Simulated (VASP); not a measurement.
# CsH (Pm-3m) in VASP: a series of runs

Aim: see how the results for CsH move with the level of theory and the settings. Levels: PBEsol+D3, BLYP+D4. Tasks: optical spectrum, dielectric tensor.

Everything below comes from runs of VASP 6.6.1. Logs are shortened: lines on timing, memory, paths and dates and some standing lists are left out, and cuts for length are marked.

## (1) The structure

It takes space group Pm-3m (No. 221, cubic). Conventional cell: a = 3.818 Å, b = 3.818 Å, c = 3.818 Å, α = 90.00°, β = 90.00°, γ = 90.00°. Around Cs (site symmetry m-3m) lie 8 H at 3.31 Å. H (site symmetry m-3m) has 8 Cs at 3.31 Å as nearest neighbours.

The cell comes from a database or a generator and needn't be the stable form of this composition.

## (2) Optical spectrum, PBEsol+D3

Contents of INCAR:

```
ALGO     = Fast           # electronic algorithm
CSHIFT   = 0.1          
EDIFF    = 1E-6           # SCF threshold, eV
ENCUT    = 900            # plane-wave cutoff, eV
GGA      = PS             # functional
ISIF     = 2              # what is computed and relaxed
ISMEAR   = -1             # smearing method
IVDW     = 11             # dispersion correction
LASPH    = T              # aspherical terms in the spheres
LCHARG   = F              # write CHGCAR
LOPTICS  = T              # frequency-dependent dielectric function
LREAL    = F              # projectors in reciprocal space
LWAVE    = F              # write WAVECAR
NBANDS   = 53             # bands
NEDOS    = 2000           # points of the DOS
NELM     = 100            # most SCF steps
PREC     = Accurate       # precision mode
SIGMA    = 0.05           # smearing width, eV
```

Contents of CsH.cif:

```cif
data_CsH
_cell_length_a 3.81840854
_cell_length_b 3.81840854
_cell_length_c 3.81840854
_cell_angle_alpha 90.00000000
_cell_angle_beta 90.00000000
_cell_angle_gamma 90.00000000
_space_group_name_H-M_alt 'Pm-3m'
_space_group_name_Hall '-P 4 2 3'
_space_group_IT_number 221
loop_
_space_group_symop_operation_xyz
'x,y,z'
'-x,-y,-z'
'-y,x,z'
'y,-x,-z'
'-x,-y,z'
'x,y,-z'
'y,-x,z'
'-y,x,-z'
'x,-y,-z'
'-x,y,z'
'-y,-x,-z'
'y,x,z'
'-x,y,-z'
'x,-y,z'
'y,x,-z'
'-y,-x,z'
'z,x,y'
'-z,-x,-y'
'z,-y,x'
'-z,y,-x'
'z,-x,-y'
'-z,x,y'
'z,y,-x'
'-z,-y,x'
'-z,x,-y'
'z,-x,y'
'-z,-y,-x'
'z,y,x'
'-z,-x,y'
'z,x,-y'
'-z,y,x'
'z,-y,-x'
'y,z,x'
'-y,-z,-x'
'x,z,-y'
'-x,-z,y'
'-y,z,-x'
'y,-z,x'
'-x,z,y'
'x,-z,-y'
'-y,-z,x'
'y,z,-x'
'-x,-z,-y'
'x,z,y'
'y,-z,-x'
'-y,z,x'
'x,-z,y'
'-x,z,-y'
loop_
_atom_site_label
_atom_site_type_symbol
_atom_site_symmetry_multiplicity
_atom_site_Wyckoff_symbol
_atom_site_fract_x
_atom_site_fract_y
_atom_site_fract_z
_atom_site_occupancy
Cs1 Cs 1 a 0.0000000000 0.0000000000 0.0000000000 1
H1 H 1 b 0.5000000000 0.5000000000 0.5000000000 1
```

Contents of KPOINTS:

```
k-points
0
Gamma
  7 7 7
```

Contents of POSCAR:

```
Cs H 
 1.0000000000000000
     3.8184085400000001    0.0000000000000000    0.0000000000000000
     0.0000000000000000    3.8184085400000001    0.0000000000000000
     0.0000000000000000    0.0000000000000000    3.8184085400000001
 Cs  H  
   1   1
Cartesian
  0.0000000000000000  0.0000000000000000  0.0000000000000000
  1.9092042700000000  1.9092042700000000  1.9092042700000000
```

Potentials or basis: VASP PAW PBE potentials, release 64 (Cs_sv, H_h).

Launch:

```bash
ase convert -i cif -o vasp CsH.cif POSCAR
cat potpaw_PBE.64/Cs_sv/POTCAR potpaw_PBE.64/H_h/POTCAR > POTCAR
mpirun -np 1 vasp_std > vasp.out
```

OUTCAR:

```text
EDIFF = 1E-6
   ENCUT = 900
   GGA = PS
   ISIF = 2
   ISMEAR = -1
   IVDW = 11
   LASPH = T
   LREAL = F
   NELM = 100
   PREC = Accurate
 IVDW          = 11

 ion  position               nearest neighbor table
   1  0.000  0.000  0.000-
   2  0.500  0.500  0.500-

  LATTYP: Found a simple cubic cell.
 ALAT       =     3.8184085400

  Lattice vectors:

 A1 = (   3.8184085400,   0.0000000000,   0.0000000000)
 A2 = (   0.0000000000,   3.8184085400,   0.0000000000)
 A3 = (   0.0000000000,   0.0000000000,   3.8184085400)

Analysis of symmetry for initial positions (statically):
=====================================================================
 Subroutine PRICEL returns:
 Original cell was already a primitive cell.

 Routine SETGRP: Setting up the symmetry group for a
 simple cubic supercell.

 Subroutine GETGRP returns: Found 48 space group operations
 (whereof 48 operations were pure point group operations)
 out of a pool of 48 trial point group operations.

The static configuration has the point symmetry O_h .

Analysis of symmetry for dynamics (positions and initial velocities):
=====================================================================
 Subroutine PRICEL returns:
 Original cell was already a primitive cell.

 Routine SETGRP: Setting up the symmetry group for a
 simple cubic supercell.

 Subroutine GETGRP returns: Found 48 space group operations
 (whereof 48 operations were pure point group operations)
 out of a pool of 48 trial point group operations.

The dynamic configuration has the point symmetry O_h .

 Subroutine INISYM returns: Found 48 space group operations
 (whereof 48 operations are pure point group operations),
 and found     1 'primitive' translations

----------------------------------------------------------------------------------------

                                     Primitive cell

  volume of cell :      55.6733

  direct lattice vectors                    reciprocal lattice vectors
     3.818408540  0.000000000  0.000000000     0.261889211  0.000000000  0.000000000
     0.000000000  3.818408540  0.000000000     0.000000000  0.261889211  0.000000000
     0.000000000  0.000000000  3.818408540     0.000000000  0.000000000  0.261889211

  length of vectors
     3.818408540  3.818408540  3.818408540     0.261889211  0.261889211  0.261889211

  position of ions in fractional coordinates (direct lattice)
     0.000000000  0.000000000  0.000000000
     0.500000000  0.500000000  0.500000000

  ion indices of the primitive-cell ions
   primitive index   ion index
                 1           1
                 2           2

----------------------------------------------------------------------------------------

 KPOINTS: k-points

Automatic generation of k-mesh.
 Grid dimensions read from file:
 generate k-points for:    7    7    7

 Generating k-lattice:

  Cartesian coordinates                     Fractional coordinates (reciprocal lattice)
[... 70 lines left out ...]
   ISMEAR =    -1;   SIGMA  =   0.05  broadening in eV -4-tet -1-fermi 0-gaus
   EFERMI_NEDOS =   21; number of points for ismear=-14 and -15
   IALGO  =     68    algorithm
   IMIX   =      4    mixing-type and parameters
     AMIX     =   0.40;   BMIX     =  1.00
     AMIX_MAG =   1.60;   BMIX_MAG =  1.00
  volume/ion in A,a.u.               =      27.84       187.85
  Fermi-wavevector in a.u.,A,eV,Ry     =   0.923689  1.745519 11.608509  0.853201
  Thomas-Fermi vector in A             =   2.049353
   LORBIT       =      0    0 simple, 1 ext, 2 COOP (PROOUT), +10 PAW based schemes
   GGA     = PS    functional components
   LHFCALC =     F    Hartree Fock is set to
   AEXX    =    0.0000 exact exchange contribution
   IVDW    =    11    specifies the selected vdW correction
   LEPSILON=     F    determine dielectric tensor
   LRPA    =     F    only Hartree local field effects (RPA)
 non-spin polarized calculation
 RMM-DIIS sequential band-by-band and
  energy-cutoff  :      900.00
  volume of cell :       55.67
 maximum number of plane-waves:      3447
 NGX is ok and might be reduce to    40
   NGX = 19   NGY = 19   NGZ = 19

 number of electron      10.0000001 magnetization

 Free energy of the ion-electron system (eV)
  ---------------------------------------------------
  ext. energy  EPLUGINS =         0.00000000
  ---------------------------------------------------
  free energy    TOTEN  =        -4.49222941 eV

  energy without entropy =       -4.49222941  energy(sigma->0) =       -4.49222941

 E-fermi :   1.3896     XC(G=0):  -8.1442

 val. band max:        0.3813123745   @ k =   0.4286   0.4286   0.4286
 cond. band min:       3.2442499587   @ k =   0.4286   0.0000   0.0000
 fundamental gap:      2.8629375842
 Fermi energy:         1.3896028019

 k-point     1 :       0.0000    0.0000    0.0000
  band No.  band energies     occupation
      1     -21.2075      2.00000
      2      -7.2610      2.00000
      3      -7.2610      2.00000
      4      -7.2610      2.00000
      5      -1.4262      2.00000
      6       3.8547      0.00000
[... 376 lines left out ...]
      3      -8.2111      2.00000
      4      -8.2111      2.00000
      5       0.3813      2.00000
      6       3.3959      0.00000
[... 9 lines left out ...]
     16      16.6342      0.00000
     17      17.9652      0.00000
 [bands above 17 left out]

------------------------ aborting loop because EDIFF is reached ----------------------------------------

 Edisp (eV)   -0.18738

 E8    (eV) :    -0.1375

  FORCE on cell =-STRESS in cart. coord.  units (eV):
  Direction    XX          YY          ZZ          XY          YZ          ZX
  --------------------------------------------------------------------------------------
  -------------------------------------------------------------------------------------
  Total      -0.39697    -0.39697    -0.39697     0.00000     0.00000    -0.00000
  in kB     -11.42412   -11.42412   -11.42412     0.00000     0.00000    -0.00000
  external pressure =      -11.42 kB  Pullay stress =        0.00 kB

 VOLUME and BASIS-vectors are now :
 -----------------------------------------------------------------------------
  energy-cutoff  :      900.00
  volume of cell :       55.67
      direct lattice vectors                 reciprocal lattice vectors
     3.818408540  0.000000000  0.000000000     0.261889211  0.000000000  0.000000000
     0.000000000  3.818408540  0.000000000     0.000000000  0.261889211  0.000000000
     0.000000000  0.000000000  3.818408540     0.000000000  0.000000000  0.261889211

 POSITION                                       TOTAL-FORCE (eV/Angst)
 -----------------------------------------------------------------------------------
      0.00000      0.00000      0.00000         0.000000      0.000000      0.000000
      1.90920      1.90920      1.90920         0.000000      0.000000      0.000000
 -----------------------------------------------------------------------------------
    total drift:                               -0.000000      0.000000      0.000000

  FREE ENERGIE OF THE ION-ELECTRON SYSTEM (eV)
  ---------------------------------------------------
  free  energy   TOTEN  =        -4.6796054400 eV

  energy  without entropy=       -4.6796054399  energy(sigma->0) =       -4.67960544

 electrical conductivity sigma (Mega S m-1) (frequency dependency in vasprun.xml)
  --------------------------------------------------------------------------------------
       0.000      -0.000      -0.000
      -0.000       0.000      -0.000
       0.000       0.000       0.000

  frequency dependent IMAGINARY DIELECTRIC FUNCTION (independent particle, no local field effects) density-density
     E(ev)      X         Y         Z        XY        YZ        ZX
  --------------------------------------------------------------------------------------------------------------
     0.00000     0.00000     0.00000     0.00000     0.00000     0.00000     0.00000
     0.83972     0.02083     0.02083     0.02083     0.00000    -0.00000     0.00000
     1.67943     0.05949     0.05949     0.05949     0.00000    -0.00000     0.00000
     2.51915     0.28141     0.28141     0.28141     0.00000     0.00000     0.00000
     3.35886     1.98707     1.98707     1.98707     0.00000    -0.00000     0.00000
     4.19858     5.60234     5.60234     5.60234    -0.00000    -0.00000     0.00000
[... 92 lines left out ...]
    82.29214     0.00010     0.00010     0.00010     0.00000    -0.00000     0.00000
    83.13186     0.00010     0.00010     0.00010     0.00000    -0.00000     0.00000

  frequency dependent      REAL DIELECTRIC FUNCTION (independent particle, no local field effects) density-density
     E(ev)        X           Y           Z          XY          YZ          ZX
  --------------------------------------------------------------------------------------------------------------
     0.00000     3.95987     3.95987     3.95987     0.00000    -0.00000     0.00000
     0.83972     4.04290     4.04290     4.04290     0.00000    -0.00000     0.00000
     1.67943     4.35359     4.35359     4.35359     0.00000    -0.00000     0.00000
     2.51915     5.37808     5.37808     5.37808     0.00000    -0.00000     0.00000
     3.35886     5.37327     5.37327     5.37327     0.00000    -0.00000     0.00000
     4.19858     3.26477     3.26477     3.26477    -0.00000     0.00000    -0.00000
[... 92 lines left out ...]
    82.29214     0.95958     0.95958     0.95958    -0.00000     0.00000    -0.00000
    83.13186     0.96044     0.96044     0.96044    -0.00000     0.00000    -0.00000

  frequency dependent IMAGINARY DIELECTRIC FUNCTION (independent particle, no local field effects) current-current
     E(ev)      X         Y         Z        XY        YZ        ZX
  --------------------------------------------------------------------------------------------------------------
     0.00000    14.11857    14.11857    14.11857    -0.00000     0.00000    -0.00000
     0.83972     0.74663     0.74663     0.74663    -0.00000     0.00000    -0.00000
     1.67943     0.45994     0.45994     0.45994    -0.00000    -0.00000    -0.00000
     2.51915     0.63656     0.63656     0.63656    -0.00000    -0.00000    -0.00000
     3.35886     2.27561     2.27561     2.27561    -0.00000    -0.00000    -0.00000
     4.19858     5.69140     5.69140     5.69140    -0.00000    -0.00000    -0.00000
[... 92 lines left out ...]
    82.29214     0.00001     0.00001     0.00001    -0.00000     0.00000     0.00000
    83.13186     0.00001     0.00001     0.00001    -0.00000     0.00000     0.00000

  frequency dependent      REAL DIELECTRIC FUNCTION (independent particle, no local field effects) current-current
     E(ev)        X           Y           Z          XY          YZ          ZX
  --------------------------------------------------------------------------------------------------------------
     0.00000     3.95918     3.95918     3.95918    -0.00000     0.00000    -0.00000
     0.83972     4.04192     4.04192     4.04192    -0.00000     0.00000    -0.00000
     1.67943     4.35221     4.35221     4.35221    -0.00000     0.00000    -0.00000
     2.51915     5.37274     5.37274     5.37274    -0.00000    -0.00000    -0.00000
     3.35886     5.26316     5.26316     5.26316     0.00000     0.00000    -0.00000
     4.19858     2.94635     2.94635     2.94635    -0.00000     0.00000     0.00000
[... 92 lines left out ...]
    82.29214     0.95958     0.95958     0.95958    -0.00000    -0.00000     0.00000
    83.13186     0.96044     0.96044     0.96044    -0.00000    -0.00000     0.00000
```

Run time: 50 s. Hardware: 1 thread of Intel Xeon 6975P-C (Granite Rapids), shared host; peak memory 0.32 GiB.

What came out:

| Quantity | Value |
| --- | --- |
| Free energy | -4.6796 eV |
| Pressure | -1.1 GPa |
| Band gap on the k mesh | 2.86 eV, indirect (least direct gap 2.99 eV) |
| Dispersion energy per atom | -0.094 eV |

Levels at points of the mesh, in eV from the valence-band top:
| k point | band 1 | band 2 | band 3 | band 4 | band 5 | band 6 | band 7 | band 8 | band 9 | band 10 |
| --- | --- | --- | --- | --- | --- | --- | --- | --- | --- | --- |
| (0.00, 0.00, 0.00) | -21.59 | -7.64 | -7.64 | -7.64 | -1.81 | 3.47 | 3.47 | 7.34 | 9.64 | 9.64 |

Dielectric function (mean over the directions given):
```
energy (eV)  real part  imaginary part
       0.25       3.97            0.01
       0.76       4.03            0.02
       1.26       4.16            0.04
       1.76       4.41            0.07
       2.27       4.89            0.15
       2.77       6.29            0.96
       3.27       4.94            1.62
       3.78       5.77            2.02
       4.28       2.31            4.86
       4.79       2.83            5.34
       5.29       1.87            2.99
       5.79       1.16            1.43
       6.30       2.61            2.48
       6.80       0.95            2.50
       7.31       1.14            2.31
       7.81       0.84            1.65
       8.31       1.14            0.69
       8.82       1.62            0.41
       9.32       2.01            0.47
       9.82       2.35            0.49
      10.33       3.25            0.69
      10.83       3.88            1.18
      11.34       3.08            3.86
      11.84       3.23            3.64
      12.34       0.80            4.84
      12.85      -0.54            2.27
      13.35       0.51            1.71
      13.86       0.61            2.50
      14.36       0.31            2.50
      14.86       0.39            2.08
      15.37       0.90            2.70
      15.87      -1.18            2.87
      16.37      -1.39            1.92
      16.88      -1.17            0.97
      17.38      -0.51            0.70
      17.89      -0.40            0.26
      18.39      -0.04            0.40
      18.89      -0.03            0.36
      19.40       0.08            0.38
      19.99       0.20            0.32
```

Caveat: spectra need much finer meshes, so this one isn't converged; independent-particle spectra lack excitons; the PAW data sets were made with another functional, which shifts forces and pressure a little; spin-orbit coupling is left out, which moves the levels of the heavy elements; an odd mesh through Γ misses points on the zone boundary, where band edges often lie.

(Continued in part 2 of 2.)
